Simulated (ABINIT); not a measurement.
# LiHPd (P4/mmm) in ABINIT: equation of state

Aim: energy against volume of LiHPd in PBE, for its equilibrium volume and stiffness.

All numbers are computed with ABINIT 10.8.3 (patched build); they aren't measurements. Logs are shortened: lines on timing, memory, paths and dates and some standing lists are left out, and cuts for length are marked. The log counts tension as positive stress, the text compression.

## Step 1: The structure

Symmetry: P4/mmm, No. 123, tetragonal system. The conventional cell has a = 2.779 Å, b = 2.779 Å, c = 3.904 Å, α = 90.00°, β = 90.00°, γ = 90.00°. Pd (site symmetry 4/mmm) is surrounded by 4 H at 1.97 Å. Li (site symmetry 4/mmm) has 2 H at 1.95 Å as nearest neighbours. Around H (site symmetry 4/mmm) lie 2 Li at 1.95 Å and 4 Pd at 1.97 Å.

The cell comes from a database or a generator and needn't be the stable form of this composition.

## Step 2: Equation of state, PBE

Contents of run.abi:

```
ndtset 7
getwfk -1
scalecart1 3*0.9795861087
scalecart2 3*0.9864848297
scalecart3 3*0.9932883884
scalecart4 3*1.0000000000
scalecart5 3*1.0066227096
scalecart6 3*1.0131594038
scalecart7 3*1.0196128224

pp_dirpath "./"
pseudos "Pd.GGA_PBE-JTH.xml, Li.GGA_PBE-JTH.xml, H.GGA_PBE-JTH.xml"

acell 3*1.0
rprim
     5.2524308355     0.0000000000     0.0000000000
     0.0000000000     5.2524308355     0.0000000000
     0.0000000000     0.0000000000     7.3780868669
ntypat 3
znucl 46 3 1
natom 3
typat 1 2 3
xred
     0.0000000000     0.0000000000     0.0000000000
     0.5000000000     0.5000000000     0.5000000000
     0.5000000000     0.5000000000     0.0000000000

ecut 25.0
pawecutdg 47.0

kptopt 1
ngkpt 10 10 7
nshiftk 1
shiftk 0.0 0.0 0.0

ixc 11

nband 15
occopt 3
tsmear 0.00183747

nstep 100
tolvrs 1.0e-9

iomode 3
prtwf 1
prtden 0
prteig 0
prtebands 0
enunit 1
```

Potentials or basis: JTH PAW PBE v2.0.

On the command line:

```bash
$ abinit run.abi > log 2>&1
```

run.abo:

```text
.Version 10.8.3 of ABINIT
 DATASET    1 : space group P4/m m m (#123); Bravais tP (primitive tetrag.)
================================================================================
 Values of the parameters that define the memory need for DATASET  1.
     intxc =       0    ionmov =       0      iscf =      17    lmnmax =      18
     lnmax =       6     mgfft =      36  mpssoang =       3    mqgrid =    3001
     natom =       3  nloc_mem =       2    nspden =       1   nspinor =       1
    nsppol =       1      nsym =      16    n1xccc =       1    ntypat =       3
    occopt =       3   xclevel =       2
       mpw =        1162          nfft =       20736          nkpt =          84
 PAW method is used; the additional fine FFT grid is defined by:
   mgfftf=        48    nfftf =     49152
================================================================================
================================================================================
[... 71 lines left out ...]
 DATASET    7 : space group P4/m m m (#123); Bravais tP (primitive tetrag.)
================================================================================
 Values of the parameters that define the memory need for DATASET  7.
     intxc =       0    ionmov =       0      iscf =      17    lmnmax =      18
     lnmax =       6     mgfft =      36  mpssoang =       3    mqgrid =    3001
     natom =       3  nloc_mem =       2    nspden =       1   nspinor =       1
    nsppol =       1      nsym =      16    n1xccc =       1    ntypat =       3
    occopt =       3   xclevel =       2
       mpw =        1308          nfft =       26244          nkpt =          84
 PAW method is used; the additional fine FFT grid is defined by:
   mgfftf=        48    nfftf =     62208
================================================================================
================================================================================

--------------------------------------------------------------------------------
------------- Echo of variables that govern the present computation ------------
--------------------------------------------------------------------------------
 -outvars: echo values of preprocessed input variables --------
            acell      1.0000000000E+00  1.0000000000E+00  1.0000000000E+00 Bohr
              amu      1.06420000E+02  6.94100000E+00  1.00794000E+00
             ecut      2.50000000E+01 Hartree
           enunit           1
           getwfk          -1
                       outvar_i_n : Printing only first  50 k-points.
              ixc          11
           jdtset        1    2    3    4    5    6    7
                       outvar_i_n : Printing only first  50 k-points.
         kptrlatt       10    0    0      0   10    0      0    0    7
          kptrlen1     5.05922998E+01
          kptrlen2     5.09485954E+01
          kptrlen3     5.12999761E+01
          kptrlen4     5.16466081E+01
          kptrlen5     5.19886486E+01
          kptrlen6     5.23262466E+01
          kptrlen7     5.26595438E+01
            natom           3
            nband          15
           ndtset           7
            ngfft1         24      24      36
            ngfft2         24      24      36
            ngfft3         24      24      36
            ngfft4         24      24      36
            ngfft5         24      24      36
            ngfft6         24      24      36
            ngfft7         27      27      36
          ngfftdg1         32      32      48
          ngfftdg2         32      32      48
          ngfftdg3         36      36      48
          ngfftdg4         36      36      48
          ngfftdg5         36      36      48
          ngfftdg6         36      36      48
          ngfftdg7         36      36      48
             nkpt          84
            nstep         100
             nsym          16
           ntypat           3
                       prtocc : prtvol=0, do not print more k-points.
           occopt           3
        pawecutdg      4.70000000E+01 Hartree
         pawxcdev           0
           prtden           0
        prtebands           0
           prteig           0
            rprim1     5.1452082834E+00  0.0000000000E+00  0.0000000000E+00
                       0.0000000000E+00  5.1452082834E+00  0.0000000000E+00
                       0.0000000000E+00  0.0000000000E+00  7.2274714036E+00
            rprim2     5.1814433383E+00  0.0000000000E+00  0.0000000000E+00
                       0.0000000000E+00  5.1814433383E+00  0.0000000000E+00
[... 24 lines left out ...]
                       1.3613634835E+00  1.3613634835E+00  0.0000000000E+00
           xangst2     0.0000000000E+00  0.0000000000E+00  0.0000000000E+00
                       1.3709508662E+00  1.3709508662E+00  1.9257739697E+00
                       1.3709508662E+00  1.3709508662E+00  0.0000000000E+00
           xangst3     0.0000000000E+00  0.0000000000E+00  0.0000000000E+00
                       1.3804059986E+00  1.3804059986E+00  1.9390555893E+00
                       1.3804059986E+00  1.3804059986E+00  0.0000000000E+00
           xangst4     0.0000000000E+00  0.0000000000E+00  0.0000000000E+00
                       1.3897333491E+00  1.3897333491E+00  1.9521577137E+00
                       1.3897333491E+00  1.3897333491E+00  0.0000000000E+00
           xangst5     0.0000000000E+00  0.0000000000E+00  0.0000000000E+00
                       1.3989371494E+00  1.3989371494E+00  1.9650862873E+00
                       1.3989371494E+00  1.3989371494E+00  0.0000000000E+00
           xangst6     0.0000000000E+00  0.0000000000E+00  0.0000000000E+00
                       1.4080214114E+00  1.4080214114E+00  1.9778469453E+00
[... 10 lines left out ...]
            xcart3     0.0000000000E+00  0.0000000000E+00  0.0000000000E+00
                       2.6085892799E+00  2.6085892799E+00  3.6642840067E+00
                       2.6085892799E+00  2.6085892799E+00  0.0000000000E+00
            xcart4     0.0000000000E+00  0.0000000000E+00  0.0000000000E+00
                       2.6262154177E+00  2.6262154177E+00  3.6890434334E+00
                       2.6262154177E+00  2.6262154177E+00  0.0000000000E+00
            xcart5     0.0000000000E+00  0.0000000000E+00  0.0000000000E+00
                       2.6436080798E+00  2.6436080798E+00  3.7134748968E+00
                       2.6436080798E+00  2.6436080798E+00  0.0000000000E+00
            xcart6     0.0000000000E+00  0.0000000000E+00  0.0000000000E+00
                       2.6607748469E+00  2.6607748469E+00  3.7375890456E+00
                       2.6607748469E+00  2.6607748469E+00  0.0000000000E+00
            xcart7     0.0000000000E+00  0.0000000000E+00  0.0000000000E+00
                       2.6777229143E+00  2.6777229143E+00  3.7613959871E+00
                       2.6777229143E+00  2.6777229143E+00  0.0000000000E+00
             xred      0.0000000000E+00  0.0000000000E+00  0.0000000000E+00
                       5.0000000000E-01  5.0000000000E-01  5.0000000000E-01
                       5.0000000000E-01  5.0000000000E-01  0.0000000000E+00
            znucl       46.00000    3.00000    1.00000

================================================================================

 chkinp: Checking input parameters for consistency, jdtset=   1.

 chkinp: Checking input parameters for consistency, jdtset=   2.
[... 40 lines left out ...]
 getcut: wavevector=  0.0000  0.0000  0.0000  ngfft=  32  32  48
         ecut(hartree)=     47.000   => boxcut(ratio)=   2.01527

--- Pseudopotential description ------------------------------------------------
- pspini: atom type   1  psp file is ./Pd.GGA_PBE-JTH.xml
 Pseudopotential format is: paw10
 basis_size (lnmax)=  6 (lmn_size= 18), orbitals=   0   0   1   1   2   2
 Spheres core radius: rc_sph= 2.51164926
 Shapefunction is SIN type: shapef(r)=[sin(pi*r/rshp)/(pi*r/rshp)]**2
 Radius for shape functions =  2.51164926
 Compensation charge density is not taken into account in XC energy/potential

- pspini: atom type   2  psp file is ./Li.GGA_PBE-JTH.xml
 Pseudopotential format is: paw10
 basis_size (lnmax)=  5 (lmn_size=  9), orbitals=   0   0   0   1   1
 Spheres core radius: rc_sph= 1.60264751
 Shapefunction is BESSEL type: shapef(r,l)=aa(1,l)*jl(q(1,l)*r)+aa(2,l)*jl(q(2,l)*r)
 Radius for shape functions =  1.30023672
 Compensation charge density is not taken into account in XC energy/potential

- pspini: atom type   3  psp file is ./H.GGA_PBE-JTH.xml
 Pseudopotential format is: paw10
 basis_size (lnmax)=  3 (lmn_size=  5), orbitals=   0   0   1
 Spheres core radius: rc_sph= 0.99495033
 Shapefunction is SIN type: shapef(r)=[sin(pi*r/rshp)/(pi*r/rshp)]**2
 Radius for shape functions =  0.79672474
 Compensation charge density is not taken into account in XC energy/potential

   1.13428577E+03                                ecore*ucvol(ha*bohr**3)
--------------------------------------------------------------------------------

[... 1331 lines left out ...]
-Cartesian components of stress tensor (GPa)         [Pressure= -3.2555E+00 GPa]
- sigma(1 1)=  4.24788004E+00  sigma(3 2)=  0.00000000E+00
- sigma(2 2)=  4.24788004E+00  sigma(3 1)=  0.00000000E+00
- sigma(3 3)=  1.27067155E+00  sigma(2 1)=  0.00000000E+00

== END DATASET(S) ==============================================================
================================================================================

 -outvars: echo values of variables after computation  --------
            acell      1.0000000000E+00  1.0000000000E+00  1.0000000000E+00 Bohr
           etotal1    -1.3696679909E+02
           etotal2    -1.3696792908E+02
           etotal3    -1.3696869560E+02
           etotal4    -1.3696914895E+02
           etotal5    -1.3696932056E+02
           etotal6    -1.3696923488E+02
           etotal7    -1.3696892699E+02
            fcart1    -0.0000000000E+00 -0.0000000000E+00 -0.0000000000E+00
                      -0.0000000000E+00 -0.0000000000E+00 -0.0000000000E+00
                      -0.0000000000E+00 -0.0000000000E+00 -0.0000000000E+00
            fcart2    -0.0000000000E+00 -0.0000000000E+00 -0.0000000000E+00
                      -0.0000000000E+00 -0.0000000000E+00 -0.0000000000E+00
                      -0.0000000000E+00 -0.0000000000E+00 -0.0000000000E+00
            fcart3    -0.0000000000E+00 -0.0000000000E+00 -0.0000000000E+00
                      -0.0000000000E+00 -0.0000000000E+00 -0.0000000000E+00
                      -0.0000000000E+00 -0.0000000000E+00 -0.0000000000E+00
            fcart4    -0.0000000000E+00 -0.0000000000E+00 -0.0000000000E+00
[... 52 lines left out ...]
           xangst3     0.0000000000E+00  0.0000000000E+00  0.0000000000E+00
                       1.3804059986E+00  1.3804059986E+00  1.9390555893E+00
                       1.3804059986E+00  1.3804059986E+00  0.0000000000E+00
           xangst4     0.0000000000E+00  0.0000000000E+00  0.0000000000E+00
                       1.3897333491E+00  1.3897333491E+00  1.9521577137E+00
                       1.3897333491E+00  1.3897333491E+00  0.0000000000E+00
           xangst5     0.0000000000E+00  0.0000000000E+00  0.0000000000E+00
                       1.3989371494E+00  1.3989371494E+00  1.9650862873E+00
                       1.3989371494E+00  1.3989371494E+00  0.0000000000E+00
           xangst6     0.0000000000E+00  0.0000000000E+00  0.0000000000E+00
                       1.4080214114E+00  1.4080214114E+00  1.9778469453E+00
                       1.4080214114E+00  1.4080214114E+00  0.0000000000E+00
           xangst7     0.0000000000E+00  0.0000000000E+00  0.0000000000E+00
                       1.4169899424E+00  1.4169899424E+00  1.9904450362E+00
                       1.4169899424E+00  1.4169899424E+00  0.0000000000E+00
             xred      0.0000000000E+00  0.0000000000E+00  0.0000000000E+00
                       5.0000000000E-01  5.0000000000E-01  5.0000000000E-01
                       5.0000000000E-01  5.0000000000E-01  0.0000000000E+00
 Calculation completed.
```

Wall time 7.1 min (1 thread of Arm Neoverse V1, shared host); peak memory 0.19 GiB.

What came out:

| Property | Result |
| --- | --- |
| Equilibrium volume | 10.29 Å³/atom |
| Bulk modulus at fixed shape and positions | 92 GPa |
| Pressure derivative of the bulk modulus | 4.9 |

Energy against volume, from the lowest point:
```tsv
volume (Å³/atom)	energy (meV/atom)
9.451	22.87
9.652	12.62
9.853	5.67
10.054	1.56
10.255	0.00
10.456	0.78
10.657	3.57
```

Caveat: pressures at fixed basis lie under the slope of the energies; the cell was scaled at fixed shape and fractional positions, which overstates the stiffness of a crystal with free parameters, most of all of layers and chains.
